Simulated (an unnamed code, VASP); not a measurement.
**BeTe in VASP and in the unnamed code**

File INCAR:

```
ALGO     = Fast           # electronic algorithm
EDIFF    = 1E-8           # SCF threshold, eV
ENCUT    = 520            # plane-wave cutoff, eV
GGA      = PE             # functional
ISIF     = 2              # what is computed and relaxed
ISMEAR   = -1             # smearing method
LASPH    = True           # aspherical terms in the spheres
LCHARG   = False          # write CHGCAR
LEFG     = True         
LREAL    = False          # projectors in reciprocal space
LWAVE    = False          # write WAVECAR
NBANDS   = 11             # bands
NELM     = 100            # most SCF steps
PREC     = Accurate       # precision mode
SIGMA    = 0.05           # smearing width, eV
```

KPOINTS

```
k-points
0
Gamma
  11 11 11
```

File POSCAR:

```
BeTe
1.0
    0.0000000000      2.7700000000      2.7700000000
    2.7700000000      0.0000000000      2.7700000000
    2.7700000000      2.7700000000      0.0000000000
Be Te
1 1
Direct
    0.0208429603      0.0208429603      0.0208429603
    0.7500000000      0.7500000000      0.7500000000
```

Input for the unnamed code:

```yaml
crystal:
  lattice:
    - [0.0, 2.77, 2.77]
    - [2.77, 0.0, 2.77]
    - [2.77, 2.77, 0.0]
  atoms:
    - { symbol: Be, position: [0.0208429603, 0.0208429603, 0.0208429603] }
    - { symbol: Te, position: [0.75, 0.75, 0.75] }
kpoints:
  mp_grid: { grid: [11, 11, 11] }
scf:
  occupations: { method: fermi_dirac, width: 0.05 }
hamiltonian:
  xc: pbe
  pseudopotentials: { kind: all_electron, datasets: crystal }
output:
  forces: true
  stress: true
  eigenvalues: true
  efg: { contact_densities: true }
```

Alike in both runs: task electric field gradients; functional PBE; k mesh 11 × 11 × 11; occupations fermi-dirac, width 0.05 eV; no spin polarisation.

|  | VASP | unnamed code |
| --- | --- | --- |
| version | VASP 6.6.1 | unnamed code |
| potentials or method | VASP PAW PBE potentials, release 64 (Be, Te) | all-electron PAW with datasets made for the crystal, scalar-relativistic |
| plane-wave cutoff (eV) | 520 | see its input |

|  | VASP | unnamed code | unnamed code less VASP |
| --- | --- | --- | --- |
| pressure (GPa) | 5.3 | 5.2 | -0.19 |
| largest component of the traceless stress (GPa) | 1.87 | 1.81 | -0.060 |
| rms of the force components (eV/Å) | 0.602 | 0.596 | -0.0060 |
| Vzz of the field gradient on the site that differs most (V/Å²) | -22.7 | -29.1 | -6.36 |

Atom by atom the forces differ by 0.006 eV/Å (rms over components). The unnamed code ran all-electron here, so the differences hold the error of VASP's frozen core and of both bases. The unnamed code warned: «gradients_without_spin_orbit».

Caveats: spin-orbit coupling is left out, which moves the levels of the heavy elements; an odd mesh through Γ misses points on the zone boundary, where band edges often lie; forces of over 1 eV/Å show positions far from the minimum, so gaps and moduli don't describe the material at rest.
